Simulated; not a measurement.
Runs of the program on LuSb. Symmetry: Fm-3m, No. 225, cubic system. The conventional cell has a = 6.079 Å, b = 6.079 Å, c = 6.079 Å, α = 90.00°, β = 90.00°, γ = 90.00°. Lu (site symmetry m-3m) has 6 Sb at 3.04 Å as nearest neighbours. Sb (site symmetry m-3m) has 6 Lu at 3.04 Å as nearest neighbours. The cell is a database's computed one.

```tsv
task	level	potentials or basis	spin	k mesh	cutoff (eV)	smearing	basis error allowed	gap on the mesh (eV)	pressure (GPa)
single point	PBE	all-electron LAPW, scalar-relativistic	off	8 × 8 × 8	221	gaussian 0.022 eV	0.001 eV/atom	none	0.5
single point	PBE	all-electron LAPW, scalar-relativistic	off	6 × 6 × 6	193	fermi-dirac 0.06 eV	0.003 eV/atom	none	0.5
single point	PBEsol	all-electron LAPW, scalar-relativistic	off	8 × 8 × 8	221	gaussian 0.1 eV	0.001 eV/atom	none	(a)
band structure	PBE	all-electron LAPW, relativistic spinors	SOC, no magnetisation	6 × 6 × 6	221	fermi-dirac 0.05 eV	0.001 eV/atom	-	0.2
single point	PBE	all-electron LAPW, scalar-relativistic	off	8 × 8 × 8	221	gaussian 0.025 eV	0.001 eV/atom	none	0.5
band structure	RPBE	all-electron LAPW, scalar-relativistic	off	8 × 8 × 8	220	fermi-dirac 0.05 eV	0.001 eV/atom	-	2.5
single point	PBE	all-electron LAPW, scalar-relativistic	off	8 × 8 × 8	221	gaussian 0.016 eV	0.001 eV/atom	none	0.5
single point	PBE	all-electron LAPW, scalar-relativistic	off	8 × 8 × 8	221	gaussian 0.021 eV	0.001 eV/atom	none	0.5
```

Alike in all rows: cell as given.

Q: Estimate the missing entries.

A: (a) -2.5.

Caveats: the k mesh is thin for a metal, which can move the energy by tens of meV per atom (some runs); spin-orbit coupling is left out, which moves the levels of the heavy elements (some runs).

A k mesh can miss the band edges, and rows without SOC leave out spin-orbit coupling on Lu, Sb.

A gap of «none» marks a metal or a gap under the smearing width.

Wall-clock times with 2 atoms in the input: PBE single point (5 runs), 3.5 to 8.8 s each; PBEsol single point, 8.7 s; RPBE band structure, 13 s; PBE band structure with spin-orbit coupling, 65 s. They ran on one thread of Arm Neoverse V2 or Intel Xeon Platinum 8488C (Sapphire Rapids). Launch command: `dft run input.yaml --threads 1 --pin off --max-ram 3072MiB --backend cpu --events-out ev --progress --plain --runs-dir out`. This isn't a like-for-like benchmark. The hosts were shared with other jobs. The program was a development build.
